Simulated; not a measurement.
AgBiSe$_{2}$ in the program, settings compared

The command:

```bash
dft run input.yaml --threads 1 --pin off --max-ram 2560MiB --backend cpu --events-out ev --progress --plain --runs-dir out
```

The input file (plane waves):

```yaml
crystal:
  lattice:
    - [1.240342, -3.994535, 0.0]
    - [0.0, 2.189828, -3.563626]
    - [5.812087, 3.994535, 0.0]
  atoms:
    - { symbol: Ag, position: [0.0, 0.0, 0.0] }
    - { symbol: Bi, position: [0.5, 0.5, 0.5] }
    - { symbol: Se, position: [0.26, 0.74, 0.78] }
    - { symbol: Se, position: [0.74, 0.26, 0.22] }
  symmetry: { tolerance: 0.0003 }
kpoints:
  mp_grid: { grid: [5, 5, 5], shift: [0, 0, 0] }
magnetization:
  spin_polarized: false
scf:
  occupations: { method: fermi_dirac }
hamiltonian:
  pseudopotentials: { kind: paw }
  xc: pbe
basis:
  ecutwfc: 420
output:
  forces: true
  stress: true
  eigenvalues: true
  write_density: true
  write_potential: true
  elf: true
  volumetric_format: npy
```

Origin of the cell: a database entry, scaled a little.

The smearing width isn't typed, so it takes its default of 0.1 eV.

Output of this run (shortened):

```
Warning: crystal.lattice misses the space group found at crystal.symmetry.tolerance 3.0e-4 in a digit that the deck types, which is why this is a warning: making the lattice exact moves one o […]
Pseudopotentials: kind: paw
Pseudopotential: Ag, paw, valence charge 19, recommended cutoff 420 eV (normal), Ag.paw
Pseudopotential: Bi, paw, valence charge 15, recommended cutoff 420 eV (normal), Bi.paw
Pseudopotential: Se, paw, valence charge 16, recommended cutoff 420 eV (normal), Se.paw
Functional definition: PBE
  exchange = pbe_x(kappa = kappa, mu = beta*pi^2/3)
  correlation = pbe_c(beta = beta)
Crystal: 4 atoms, lattice volume = 100.392 Å³
Basis set: ecut = 420 eV, 1955 PW (Γ), exchange–correlation on 60×60×96 points (8 copies of the dense FFT grid, shifted against one another)
Bands: 40, of which v1, the nominal top of the filled ones, is band 33 counted from 1 (32 counted from 0)
Symmetry: 12 space group operations
[… 8 lines left out …]
Initial density: superposition of atomic densities (neutral atoms: chi_scale 0, normalization atom), corrected by the library's trained network
Functional: x = pbe(κ = 0.804, μ = 0.219515), c = pbe(β = 0.066725)
SCF iter   1: F=—  HF=-30926.192256 eV  Δρ=1.49e-3  dr2=5.09e-3
SCF iter   2: F=—  HF=-30926.193175 eV  Δρ=5.82e-4  dr2=3.94e-4
SCF iter   3: F=—  HF=-30926.193248 eV  Δρ=2.64e-4  dr2=7.18e-5
SCF iter   4: F=—  HF=-30926.193257 eV  Δρ=8.63e-5  dr2=6.85e-6
SCF iter   5: F=—  HF=-30926.193261 eV  Δρ=1.82e-5  dr2=3.37e-7
SCF iter   6: F=-30926.193262 eV  HF=-30926.193262 eV  Δρ=6.53e-6  dr2=4.31e-8
SCF 1 converged in 6 iterations: F = -30926.193262 eV  dr2 = 4.31e-8
SCF converged after 6 iterations
Free energy (F): -30926.193262 eV
Harris-Foulkes:  -30926.193262 eV  (|F-HF|=2.68e-9)
Internal energy: -30926.178888 eV  (E = F + TS)
E sigma→0 (E₀):  -30926.186075 eV
Entropy (-TS):   -0.014373 eV (-3.593 meV/atom)
Fermi energy:    10.632376 eV
--- Per-component energies (eV) ---
  E_band       = -1146.546822
  E_kinetic    = 1063.708968
  E_local      = -9148.228602  (includes V_loc(G=0)·N_el)
  E_nonlocal   = -546.851782
  E_hartree    = 4161.061053
  E_xc         = -543.597240
  E_vxc        = -573.967933  (∫ρ·V_xc dr)
  E_paw        = -18389.681425  (= ΣΔE_a)
  E_vpaw       = -263.330254  (= ΣTr[D̂ρ^β])
  E_aug_tail   = -0.001307  (compensation charges beyond the density's cutoff)
  E_ewald      = -7522.588554
  E_smearing   = -0.014373  (= −TS)
  Σ components = -30926.193262   (vs F -30926.193262, Δ=0.00e0)
--- Forces (eV/Å), atoms counted from 1 ---
  atom   1  Ag     0.000000     0.000000     0.000000
  atom   2  Bi     0.000000    -0.000000     0.000000
  atom   3  Se    -0.606550    -0.188339    -0.115734
  atom   4  Se     0.606550     0.188339     0.115734
  max |Σ_I F_I| component: 2.78e-17 eV/Å
--- Stress (GPa, compression-positive) ---
       -1.167766      -0.422115      -0.259388
       -0.422115       0.060593      -0.080542
       -0.259388      -0.080542       0.142170
  P = ⅓ Tr σ = -0.3217 GPa (-3.217 kbar)
```

The same input was run again with these changes:

1. `basis.ecutwfc` 420 → "40.4 Ry"; `scf.convergence.dr2_threshold` default → 1.0e-06
2. `scf.occupations.width` default → 0.005; `scf.mixing.algorithm` default → broyden; `scf.mixing.beta` default → 0.1; `kpoints.mp_grid.grid` [5, 5, 5] → [4, 4, 4]
3. `basis.ecutwfc` 420 → "25.7 Ry"; `kpoints.mp_grid.grid` [5, 5, 5] → [2, 2, 2]; `scf.algorithm` default → density_mixing
4. `magnetization` { spin_polarized: false } → { spin_polarized: true, spin_orbit: true }; `hamiltonian.pseudopotentials` { kind: paw } → { kind: nc }; `scf.max_iter` default → 60; typed moments: none

```
 run            end  SCF iterations  P (GPa)  max force component (eV/Å)  moment (μB)  ΔE(σ→0) (meV/atom)
base      converged               6    -0.32                       0.607            –                   0
   1      converged               6    -0.32                       0.607            –               -1.11
   2      converged              10    -0.35                       0.598            –                3.96
   3      converged               7     1.88                       1.476            –              241.91
   4  input refused               0        –                           –            –                   –
```

Energies are compared only where functional, datasets, charge and starting cell are the same.

Not properties of the system: run 2 (too coarse or loose: `kpoints.mp_grid.grid` = [4, 4, 4]), run 3 (too coarse or loose: `basis.ecutwfc` = "25.7 Ry", `kpoints.mp_grid.grid` = [2, 2, 2]).

Caveats of the base run: no spin-orbit coupling, though heavy elements are present; the k mesh is coarse if the cell is a metal.

Run 1: the SCF threshold is loose for forces.
Run 3: the cutoff lies below the datasets' advice.

The base run took 6.2 s on 1 thread of Intel(R) Xeon(R) Platinum 8488C (Sapphire Rapids) (shared host), peak memory 0.47 GiB, from the program's own first density.
